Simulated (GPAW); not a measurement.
Runs of GPAW 26.7.0 on Ru. Symmetry: P6_3/mmc, No. 194, hexagonal system. Conventional cell: a = 2.706 Å, b = 2.706 Å, c = 4.282 Å, α = 90.00°, β = 90.00°, γ = 120.00°. Ru (site symmetry -6m2) has 12 Ru at 2.65 to 2.71 Å as nearest neighbours. 

| task | level | potentials or basis | U | cell | k mesh | cutoff (eV) | maxiter | band path | band points | optimizer | fmax | gap on the mesh (eV) | pressure (GPa) | relaxed volume (Å³/atom) |
| --- | --- | --- | --- | --- | --- | --- | --- | --- | --- | --- | --- | --- | --- | --- |
| band structure | PBE+U | GPAW PAW data sets (gpaw-data 1.2.1), pw | Ru d U = 3.5 eV | as given | 8 × 8 × 5 | 600 | 150 | GMKGALHA,LM,KH | 100 | - | - | - | (b) | - |
| relaxation of cell and atoms | PBEsol | PAW data sets generated in the run's folder for this functional, pw | - | relaxed | 8 × 8 × 5 | 600 | 150 | - | - | LBFGS | 0.05 eV/Å | none | 0.1 | 13.26 |
| band structure | revPBE | the program's PAW data sets (release 1.2.1) made for this functional, pw | - | as given | 11 × 11 × 6 | 600 | 150 | GMKGALHA,LM,KH | 80 | - | - | - | 7.3 | - |
| single point | PBE | GPAW PAW data sets (gpaw-data 1.2.1), pw | - | as given | 9 × 9 × 5 | 450 | 80 | - | - | - | - | none | (a) | - |
| relaxation of cell and atoms | RPBE | the program's PAW data sets (release 1.2.1) made for this functional, pw | - | relaxed | 11 × 11 × 6 | 600 | 150 | - | - | BFGS | 0.02 eV/Å | none | 0.0 | 13.95 |
| relaxation of cell and atoms | RPBE | the program's PAW data sets (release 1.2.1) made for this functional, pw | - | relaxed to 5 GPa | 8 × 8 × 5 | 600 | 150 | - | - | BFGS | 0.02 eV/Å | none | 5.0 | - |
| atomic charges | AM05 | PAW data sets generated in the run's folder for this functional, pw | - | as given | 11 × 11 × 6 | 600 | 150 | - | - | - | - | none | -8.9 | - |

Alike in all rows: no spin polarisation; smearing fermi-dirac 0.05 eV.

Task: Fill in the values left out.

Result: (a) 1.5; (b) -4.9.

Caveats: the real-space grid changes only in steps as the cell moves (some runs); U without spin polarisation on a metal has little footing (some runs); the U is typed as a test and isn't derived for this compound (some runs); the cutoff is short for stress and forces, so pressures can be off by a GPa or more (some runs).

A k mesh can miss the band edges, and the runs leave out spin-orbit coupling on Ru.

A gap of «none» marks a metal or a gap under the smearing width.

Time and hardware: 7 timed runs behind this (inputs of 2 atoms) took 18 s to 1.9 min of wall time each (median 48 s), on one thread of Arm Neoverse V1 or Arm Neoverse V2. For example: PBE single point, 18 s; PBE+U band structure, 47 s; revPBE band structure, 48 s; PBEsol cell relaxation, 63 s; RPBE cell relaxation (2 runs), 57 s to 1.9 min each. Each time covers all that its run computed. The hosts were shared with other jobs.
